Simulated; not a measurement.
# MgH2O2: optics runs under varied settings, part 2 of 3

Aim: run 4 optics inputs for MgH2O2 as typed, and read from each log whether it ends well.

Plane waves, PAW; the settings change from run to run, as each input shows.

### Step 4. Input 3

input.yaml reads:

```yaml
crystal:
  lattice:
    - [2.7138730028, -1.5668537545, -4.06e-06]
    - [2.7138730028, 1.5668537545, -4.06e-06]
    - [-5.8999e-06, 0.0, 4.6125087271]
  atoms:
    - { symbol: Mg, position: [0.0, 0.0, 0.0] }
    - { symbol: H, position: [0.333333505, 0.333333505, 0.5667370178] }
    - { symbol: H, position: [0.666666495, 0.666666495, 0.4332629822] }
    - { symbol: O, position: [0.3333328487, 0.3333328487, 0.7751173197] }
    - { symbol: O, position: [0.6666671513, 0.6666671513, 0.2248826803] }
kpoints:
  mp_grid: { grid: [6, 6, 4] }
hamiltonian:
  xc: pbesol
scf:
  occupations: { method: fixed }
output:
  optics:
    e_range: [0.5, 10]
    de: 0.2
    sigma: 0.03
    scissors: 2.5
    scheme: gaussian
    bands: auto
```

Started as:

```
dft run input.yaml --threads 2 --pin off --max-ram 20275MiB --backend cpu --events-out ev --progress --plain --runs-dir out
```

The program printed:

```text
Warning: the atoms were moved onto the symmetric positions of the space group found under crystal.symmetry.tolerance 1.0e-5 (fractional; no operation is sought that the atoms, as they stand in a round, miss by more than twice it, and no atom is moved by as much as it), and the run uses the moved positions. Before a round's move an operation carried an atom to 4.56e-6 Å from where it should land, the largest such distance. Atom 3 (counting from 0) moved farthest, by 2.63e-6 Å; the longest move in fractions of the cell, of whichever atom, is 0.06 of the tolerance, in 1 round. To run the atoms as typed, lower crystal.symmetry.tolerance until the operations that they miss are no longer found, or set crystal.symmetry.detect: false (a key that needs symmetry detection or time reversal refuses this as the deck is read). The positions used, in the order of the run's atom list: position: [0.0, 0.0, 0.0]; position: [0.3333333333333333, 0.3333333333333333, 0.5667370178]; position: [0.6666666666666666, 0.6666666666666666, 0.4332629822]; position: [0.3333333333333333, 0.3333333333333333, 0.7751173197]; position: [0.6666666666666666, 0.6666666666666666, 0.2248826803]; The lattice was moved too: crystal.lattice misses the space group found at crystal.symmetry.tolerance 1.0e-5 in a digit that the deck types, which is why this is a warning: making the lattice exact moves one of its numbers by a whole unit of that number's last typed decimal, or more. The operation that it misses by the most changes a squared length by the fraction 5.10e-6. The run uses the lattice that is a stretch of the typed one, with no rotation, onto the one that keeps every operation to a double's rounding (on a very oblique basis the stretch itself rounds by more); the deck's lattice vector that moved farthest moved by 6.40e-6 Å. To run the lattice as typed, set crystal.symmetry.tolerance under 5.10e-6, the least fraction by which an operation that the lattice misses changes a squared length (the same key also sets how far an atom may lie from its image, so lowering it can lose operations that the atoms keep only within it), or set crystal.symmetry.detect: false, as for the atoms. crystal.lattice made exact, in Å and degrees: [[2.7138716568138626, -1.5668545316075886, -2.943315158110632e-7], [2.7138716568138626, 1.5668545316075886, -2.943315158110632e-7], [5.00247195526581e-7, 5.079615325852581e-22, 4.612508727103746]]. Pasted over the deck's crystal.lattice, beside positions in fractional coordinates, it runs the same cell (given as lengths and angles, that cell in the form's own orientation, a rigid turn of the misfit's size from the one run here, for which a checkpoint.post_process_only pass over this run's state can be refused: where this run relaxes nothing, give such a pass this deck's own crystal.lattice, as typed; behind a relaxation, as crystal.lattice, the state's own cell, identity.cell in its checkpoint.json), and a matrix so pasted ends this notice, except on a very skew basis of the lattice, where the rounding of the pasted numbers themselves can read as a misfit: the cell is then moved again, and that move is told again. The lattice as run is in this notice's lattice.as_run_ang field (Run.prep()["deck_notices"] in Python, the deck_notice line of an events file, deck_notices of dft run --dry-run=json, or deck_notices in record.json in the deck's checkpoint.write directory).
Engine: dft, x86_64-unknown-linux-gnu
Pseudopotentials: kind: paw
Pseudopotential: Mg, paw, valence charge 10, recommended cutoff 420 eV (normal), Mg.paw
Pseudopotential: H, paw, valence charge 1, recommended cutoff 420 eV (normal), H.paw
Pseudopotential: O, paw, valence charge 6, recommended cutoff 420 eV (normal), O.paw
Functional definition: PBEsol
  exchange = pbesol_x
  correlation = pbesol_c
Crystal: 5 atoms, lattice volume = 39.227 Å³
Basis set: ecut = 420 eV, 759 PW (Γ)
Bands: 17, of which v1, the nominal top of the filled ones, is band 12 counted from 1 (11 counted from 0)
Symmetry: 12 space group operations
Space group: P-3m1 (ITA 164), of the structure as read, at distance tolerance 3.4e-5 Å
k-points: 24 of 144
Non-local potential: Mg, projectors of the file, l = 0: 3, l = 1: 2, l = 2: 1
Non-local potential: H, projectors of the file, l = 0: 2, l = 1: 1
Non-local potential: O, projectors of the file, l = 0: 2, l = 1: 2, l = 2: 1
PAW form: soft (Blöchl's): semilocal exchange-correlation on the pseudo side does not see the compensation charge
PAW frozen core: Mg, regenerated for the run's functional, and the local potential with it (the file was generated under x = pbe(κ = 0.804, μ = 0.2195149727645171), c = pbe(β = 0.06672455060314922))
PAW frozen core: O, regenerated for the run's functional, and the local potential with it (the file was generated under x = pbe(κ = 0.804, μ = 0.2195149727645171), c = pbe(β = 0.06672455060314922))
PAW one-centre angular grid: Mg, 110 points (default); XC on 64 Gauss nodes
PAW one-centre angular grid: H, 110 points (default); XC on 64 Gauss nodes
PAW one-centre angular grid: O, 110 points (default); XC on 64 Gauss nodes
Initial density: superposition of atomic densities (neutral atoms: chi_scale 0, normalization atom), corrected by the library's trained network
Initial wavefunctions: pseudopotential atomic-orbital guess
Functional: x = pbesol(κ = 0.804, μ = 0.12345679012345678), c = pbesol(β = 0.046)
SCF iter   1: F=—  HF=-3068.820558 eV  |F-HF|=—  |Δ(HF+E_count)|=         —  Δρ=1.24e-2  dr2=4.74e-2  ethr=1.77e-3  ⟨swp⟩=4.5  Hψ=1835  notcnv=0  defer=66
preconditioner: auto → none  [insulator: Δε(μ)=4.323 eV  Ē_g=17.336 eV  n_scr=8 (ndim 8)  ℏωp=23.7 eV  f_vac=0.031  ε∞_Penn≈2.9]
SCF iter   2: F=—  HF=-3068.808212 eV  |F-HF|=—  |Δ(HF+E_count)|=   1.23e-2  Δρ=5.79e-3  dr2=7.72e-3  ethr=1.97e-4  ⟨swp⟩=2.0  Hψ=786  notcnv=0  defer=72
SCF iter   3: F=—  HF=-3068.805840 eV  |F-HF|=—  |Δ(HF+E_count)|=   2.37e-3  Δρ=1.46e-3  dr2=4.22e-4  ethr=3.22e-5  ⟨swp⟩=2.0  Hψ=591  notcnv=0  defer=72
SCF iter   4: F=—  HF=-3068.805681 eV  |F-HF|=—  |Δ(HF+E_count)|=   1.58e-4  Δρ=3.22e-4  dr2=2.24e-5  ethr=1.76e-6  ⟨swp⟩=2.8  Hψ=707  notcnv=0  defer=72
SCF iter   5: F=—  HF=-3068.805688 eV  |F-HF|=—  |Δ(HF+E_count)|=   7.07e-6  Δρ=5.82e-5  dr2=7.37e-7  ethr=9.35e-8  ⟨swp⟩=2.1  Hψ=517  notcnv=0  defer=25
SCF iter   6: F=—  HF=-3068.805691 eV  |F-HF|=—  |Δ(HF+E_count)|=   2.23e-6  Δρ=9.37e-6  dr2=1.16e-8  ethr=3.07e-9  ⟨swp⟩=2.4  Hψ=634  notcnv=0  defer=24
SCF iter   7: F=—  HF=-3068.805691 eV  |F-HF|=—  |Δ(HF+E_count)|=   1.80e-8  Δρ=1.29e-6  dr2=4.43e-10  ethr=4.84e-11  ⟨swp⟩=2.2  Hψ=666  notcnv=0  defer=24
SCF iter   8: F=-3068.805691 eV  HF=-3068.805691 eV  |F-HF|=1.00e-11  |Δ(HF+E_count)|=  1.05e-10  Δρ=1.37e-7  dr2=3.21e-12  ethr=1.00e-12  ⟨swp⟩=7.0  Hψ=1921  notcnv=0
SCF 1 converged in 8 iterations: F = -3068.805691 eV  dr2 = 3.21e-12
NSCF: frozen V_eff on 24 k-points
Optics k sum: 0 of 24 k-points
[...]
output.optics: what the bands over the 52 summed would add to eps1, eps2 and the energy-loss function is held between a lower and an upper bound (5 Lanczos steps). eps1, eps2 and their loss function (loss_summed_bands) are given on every row as the summed bands alone make them. Along an axis, on a row where the two bounds hold the loss function to about 1 % of the greater of itself and 0.5 % of |1/eps|, its cell (loss_completed) is given, with the completed eps1 and eps2 that it is formed of (a cell that is left empty reads nan in the table and null in the record). The two bounds hold it so along every axis on all 48 rows up to 10.000 eV. The run works to bound the rows up to 37.789 eV and no higher ones: a peak of the loss function over that energy may be left empty with no warning. To have the run work for it, set output.optics.bands.spectra_wanted_up_to to a higher energy. perfect_screening_sum, loss_f_sum_n_eff and, beside carriers, perfect_screening_limit are those of loss_summed_bands: over the bounded function the two sums would run over rows that are not all bounded, and lack what the bands left out lay past the top of the energy grid. Bounded is said of the bands left out alone, which are those that the basis at basis.ecutwfc holds: it says nothing of that cutoff, of the k-point mesh, of what the sum inside its cells errs by (eps2_relative_error), of the factors of all_electron_strengths, nor of how far the SCF is converged. The bands left out are taken at the k-points, and what their mean over the points' cells stands off that by is in neither bound: the run's estimate of it, which the test of a row counts in, is 0.01 % of |eps| at the most among the values given; where the mean stood off by over 0.5 % the points' spread read 0.1 to 3 times that
SCF converged after 8 iterations
Free energy (F): -3068.805691 eV
Harris-Foulkes:  -3068.805691 eV  (|F-HF|=1.00e-11)
Internal energy: -3068.805691 eV  (E = F + TS)
E sigma→0 (E₀):  -3068.805691 eV
Fermi energy:    3.502612 eV
--- Per-component energies (eV) ---
  E_band       = -389.414693
  E_kinetic    = 458.433074
  E_local      = -2450.041675  (includes V_loc(G=0)·N_el)
  E_nonlocal   = 196.129914
  E_hartree    = 877.518361
  E_xc         = -193.454116
  E_vxc        = -249.028688  (∫ρ·V_xc dr)
  E_paw        = -587.752785  (= ΣΔE_a)
  E_vpaw       = -99.946766  (= ΣTr[D̂ρ^β])
  E_aug_tail   = 0.002707  (compensation charges beyond the density's cutoff)
  E_ewald      = -1369.770610
  E_core_change = 0.129438  (= ΣΔE_core)
  E_smearing   = -0.000000  (= −TS)
  E_closure    = -0.000000  (closes the sum)
  Σ components = -3068.805691   (vs F -3068.805691, Δ=0.00e0)
--- Band table (eV; the first three rows and the last of 24) ---
  k-point 0: bands = ["-67.8503", "-34.8125", "-34.7819", "-34.7819", "-14.8153", "-13.4177", "-3.4790", "0.3101", "2.7620", "2.7620", "3.5026", "3.5026", "7.9235", "11.7282", "16.3669", "18.4142", "20.4796"]
  k-point 1: bands = ["-67.8503", "-34.8126", "-34.7819", "-34.7819", "-14.6429", "-13.6535", "-3.0203", "-0.3461", "2.8357", "2.8357", "3.4243", "3.4243", "8.6874", "11.9562", "15.6955", "17.5161", "20.1702"]
  k-point 2: bands = ["-67.8503", "-34.8128", "-34.7819", "-34.7819", "-14.2684", "-14.0895", "-2.1684", "-1.3644", "2.9370", "2.9370", "3.3177", "3.3177", "9.6506", "11.9609", "15.5286", "16.1833", "20.1752"]
  k-point 23: bands = ["-67.8469", "-34.8113", "-34.8113", "-34.8035", "-13.6852", "-13.6852", "-1.8578", "-1.8578", "1.1548", "1.6653", "2.1885", "2.1885", "13.2818", "13.2818", "13.9117", "16.4482", "16.6923"]
```

Run time: 31 s. Hardware: 2 threads of AMD EPYC 7R13 (Zen 3), shared host; peak memory 0.82 GiB.

From the head of optics.tsv:

```
# eps_inf(xx yy zz) = 2.456640 2.456640 2.544457
# eps_inf_bands = all
# eps_inf_summed_bands(xx yy zz) = 2.431536 2.431536 2.523759
# eps_inf_completed(xx yy zz) = 2.456640 2.456640 2.544457
# eps2_relative_error = 0.0010
# eps_inf_relative_error = 0.0039
# f_sum_n_eff(xx yy zz) = 15.003002 15.003002 15.621203 of n_electrons = 24.000000
# n_bands = 52
# n_bands_set_by = photon_energy
# valid_up_to_ev = 54.256213
# least_direct_gap_ev = 4.420857e0 at k(fractional) = 0.000000 0.000000 0.000000, k_point = 0, channel = 0, bands = 11 12 (counted from 0)
```

The dielectric function from optics.tsv (yy equals xx), one row in 2 (narrow peaks fall between the rows):

```csv
E (eV),ε₂ xx,ε₂ zz,ε₁ xx,ε₁ zz
5.20,0.00,0.00,2.73,2.74
5.60,0.00,0.00,2.81,2.78
6.00,0.00,0.00,2.91,2.83
6.40,0.00,0.00,3.05,2.88
6.80,0.00,0.00,3.35,2.95
7.20,0.61,0.00,3.53,3.03
7.60,0.84,0.01,3.34,3.14
8.00,0.95,0.04,3.21,3.25
8.40,1.03,0.08,3.12,3.39
8.80,1.10,0.15,3.07,3.54
9.20,1.30,0.25,3.09,3.70
9.60,1.27,0.36,2.81,3.88
10.00,1.20,0.50,2.78,4.13
```

Tallest peaks of ε₂ (mean of the periodic axes): 1.0 at 9.40 eV.

(Continued in part 3 of 3.)
